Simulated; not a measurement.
**GaCl3: relaxation**

Run with:

```bash
dft run input.yaml --threads 2 --pin off --max-ram 3584MiB --backend cpu --events-out ev --progress --plain --runs-dir out
```

input.yaml:

```yaml
crystal:
  lattice:
    - [0.0, 6.811001, 0.0]
    - [5.935656, -3.405501, 0.0]
    - [-1.849085, 3.405501, -5.689158]
  atoms:
    - { symbol: Cl, position: [0.7369, 0.0, 0.0] }
    - { symbol: Cl, position: [0.2631, 0.0, 0.0] }
    - { symbol: Cl, position: [0.30765, 0.1744, 0.5591] }
    - { symbol: Cl, position: [0.69235, 0.8256, 0.4409] }
    - { symbol: Cl, position: [0.17873, 0.55276, 0.1953] }
    - { symbol: Cl, position: [0.82127, 0.44724, 0.8047] }
    - { symbol: Ga, position: [0.34131, 0.91264, 0.23002] }
    - { symbol: Ga, position: [0.65869, 0.08736, 0.76998] }
  symmetry: { tolerance: 0.0003 }
kpoints:
  mp_grid: { grid: [4, 4, 4], shift: [0, 0, 0] }
magnetization:
  spin_polarized: false
scf:
  occupations: { method: gaussian, width: 0.0489 }
  lower_state_search: "off"
hamiltonian:
  pseudopotentials: { kind: paw }
  xc: r2scan
basis:
  ecutwfc: 500
  fft_grid_basis: typed
relax:
  max_steps: 80
  cell: { p_target: 0.0 }
  f_tol: 0.03
output:
  forces: true
  stress: true
  eigenvalues: true
  bader: true
  populations: true
  elf: true
  write_potential: true
  volumetric_format: npy
  dos:
    e_range: [-12, 8]
    de: 0.05
    projected: { site_lists: { Cl: [Cl], Ga: [Ga] } }
checkpoint:
  read: saved_state
```

Origin of the cell: a database entry, scaled a little.

The saved state is a converged single point of the same cell.

Steps («new basis» is an SCF on plane waves selected anew at the same cell):

| step | ΔF (meV/atom) | max force component (eV/Å) | P (GPa) | volume (Å³) | SCF iterations | step was |
| --- | --- | --- | --- | --- | --- | --- |
| 1 | 0.0 | 0.470 | 1.88 | 230.00 | 6 | accepted |
| 2 | -6.7 | 0.129 | 0.35 | 241.54 | 6 | accepted |
| 3 | -7.2 | 0.021 | 0.03 | 244.99 | 6 | accepted |
| 4 | -7.3 | 0.012 | -0.04 | 247.41 | 7 | accepted |
| 5 | -7.3 | 0.009 | 0.00 | 247.55 | 7 | accepted |
| 6 | -7.7 | 0.009 | 0.01 | 247.55 | 7 | new basis |

The starting structure.

Space group C2/m (No. 12); the run's cell has a = 6.811 Å, b = 6.843 Å, c = 6.884 Å, α = 118.63°, β = 60.35°, γ = 119.84°. Shortest distances: Cl–Ga 2.08 Å, Ga–Ga 3.23 Å, Cl–Cl 3.23 Å.

The relaxed structure.

Space group C2/m (No. 12); the run's cell has a = 6.952 Å, b = 7.078 Å, c = 7.002 Å, α = 118.65°, β = 60.24°, γ = 119.41°. Shortest distances: Cl–Ga 2.11 Å, Ga–Ga 3.26 Å, Cl–Cl 3.27 Å.

```
CELL_PARAMETERS angstrom
0.00000 6.95187 0.00000
6.16538 -3.47593 -0.01378
-1.90744 3.47593 -5.77132
ATOMIC_POSITIONS crystal
Cl 0.73502 0.00000 0.00000
Cl 0.26498 0.00000 0.00000
Cl 0.30381 0.16501 0.55739
Cl 0.69619 0.83499 0.44261
Cl 0.18611 0.56007 0.18784
Cl 0.81389 0.43993 0.81216
Ga 0.34256 0.91182 0.22670
Ga 0.65744 0.08818 0.77330
```

```yaml
Free_energy_lowered_by: 7.7 meV/atom
Volume_change: 7.63 %
Final_pressure: 0.01 GPa
Relaxation_steps_listed: 6
Formation_energy_elements_under_the_same_functional_gases_as_molecules_uncorrected: -1.317 eV/atom
Gap_on_the_mesh: 4.81 eV
```

Caveats: the relaxation held the start's symmetry, so the end may be a saddle point.

The run took 3 min on 2 threads of Arm Neoverse V1, with other jobs on the host, peak memory 1.3 GiB, from a saved density.
